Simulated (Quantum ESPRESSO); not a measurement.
Runs of Quantum ESPRESSO 7.5 on TaAu. The cell holds a slab with vacuum, 6 atoms: a = 2.914 Å, b = 2.914 Å, c = 25.247 Å, α = 90.00°, β = 90.00°, γ = 90.00°. 

```tsv
smearing	gap on the mesh (eV)	largest force (eV/Å)	work function (eV)
fermi-dirac 0.025 eV	none	(b)	4.41
fermi-dirac 0.1 eV	none	0.40	4.39
fermi-dirac 0.05 eV	none	0.35	4.39
fermi-dirac 0.01 eV	none	0.32	4.41
fermi-dirac 0.2 eV	none	0.52	(a)
```

Alike in all rows: task work function; level PBE; potentials or basis PseudoDojo 0.4.1 SR PBE standard; no spin polarisation; cell as given; k mesh 7 × 7 × 1; cutoff (eV) 1034.

**Question.** Estimate the missing entries.

**Answer.** (a) 4.46; (b) 0.33.

A k mesh can miss the band edges, and the runs leave out spin-orbit coupling on Au, Ta.

A gap of «none» marks a metal or a gap under the smearing width.

Timing: 5 timed runs behind this needed 6.7 to 8 min of wall time each (median 8 min), on 2 MPI ranks of AMD EPYC 7R43 (Zen 3). The hosts were shared with other jobs, which can slow a run.
